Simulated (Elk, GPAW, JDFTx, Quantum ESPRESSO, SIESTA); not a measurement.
# SiC: 6 runs at one level of theory

```
Si C
1.0
     0.00000    2.17900    2.17900
     2.17900    0.00000    2.17900
     2.17900    2.17900    0.00000
Si C
1 1
Cartesian
  0.0000 0.0000 0.0000
  3.2685 3.2685 3.2685
```

Alike in all runs: task equation of state; functional PBEsol; k mesh 10 × 10 × 10; occupations fermi-dirac, width 0.05 eV; no spin polarisation; no spin-orbit coupling.

| program and potentials | plane-wave cutoff (eV) | notes | equilibrium volume (Å³/atom) | bulk modulus (GPa) |
| --- | --- | --- | --- | --- |
| Elk, all-electron APW+lo, large basis | - | - | 10.35 | 221.1 |
| SIESTA, files PseudoDojo sr-pbesol-0.4.1-standard, DZP (energy shift 0.003 Ry) | - | atomic basis | 10.48 | 219.7 |
| Quantum ESPRESSO, PseudoDojo 0.4.1 SR PBEsol standard | 1116 | - | 10.34 | 220.6 |
| Quantum ESPRESSO, GBRV 1.5 PBEsol | 612 | - | 10.34 | 221.4 |
| GPAW, PAW data sets generated for this functional | 800 | - | 10.40 | 221.1 |
| JDFTx, PseudoDojo-SR-PBEsol-0.4.1-standard with smoothed tails | 1116 | - | ? | ? |

**Question.** Estimate from the other rows what the run with JDFTx, PseudoDojo-SR-PBEsol-0.4.1-standard with smoothed tails gave.

**Answer.** Equilibrium volume 10.34 Å³/atom; bulk modulus 220.5 GPa. The other rows, which needn't bracket it: equilibrium volume 10.34 to 10.48; bulk modulus 219.7 to 221.4.

Timing (inputs of 2 atoms): PBEsol equation of state in Quantum ESPRESSO (2 runs), 41 to 50 s each on one thread. The hosts were shared with other jobs, which can slow a run. Quantum ESPRESSO was version 7.5.
